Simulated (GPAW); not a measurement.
A run of GPAW 26.7.0 is set up as follows.

File run.py:

```python
from ase import Atoms
from ase.filters import FrechetCellFilter
from ase.io import write
from ase.optimize import FIRE
from gpaw import GPAW, PW

atoms = Atoms(['Ni', 'O'],
              cell=[[0.0, 2.0859016414, 2.0859016414],
                    [2.0859016414, 0.0, 2.0859016414],
                    [2.0859016414, 2.0859016414, 0.0]],
              scaled_positions=[[0.0, 0.0, 0.0],
                                [0.5, 0.5, 0.5]],
              pbc=True)
atoms.set_initial_magnetic_moments([1.0, 0.0])

calc = GPAW(mode=PW(800),
            xc='RPBE',
            kpts={'size': (11, 11, 11), 'gamma': True},
            occupations={'name': 'fermi-dirac', 'width': 0.05},
            nbands=22,
            convergence={'density': 1e-05, 'forces': 0.0001},
            maxiter=150,
            txt='gpaw.txt')
atoms.calc = calc
opt = FIRE(FrechetCellFilter(atoms), trajectory='relax.traj', logfile='-')
done = opt.run(fmax=0.05, steps=100)
calc.write('gs.gpw')
write('result.traj', atoms)
print('Converged:', done)
print('Cell:', atoms.cell.cellpar().round(4))
print('Volume:', round(atoms.get_volume(), 4))
print(atoms.get_scaled_positions().round(5))
```

Potentials or basis: the program's PAW data sets (release 1.2.1) made for this functional, pw.

Command:

```sh
$ OMP_NUM_THREADS=1 python run.py
```

(1) Predict the space group after relaxing (to 0.05 Å).

(2) What does it give for the site moments?

Answers

(1) Fm-3m (No. 225).

(2) Ni +1.61; O +0.23 μB.

Caveat: each step starts from the last one's moments, so a moment once lost doesn't come back; the real-space grid changes only in steps as the cell moves; a cell with one magnetic atom can't hold antiferromagnetic order, which such compounds often take.

The RPBE cell relaxation behind this (2 atoms in its input) took 7.9 min (wall time) on one thread of Arm Neoverse V1. The host was shared, so the time is rough.
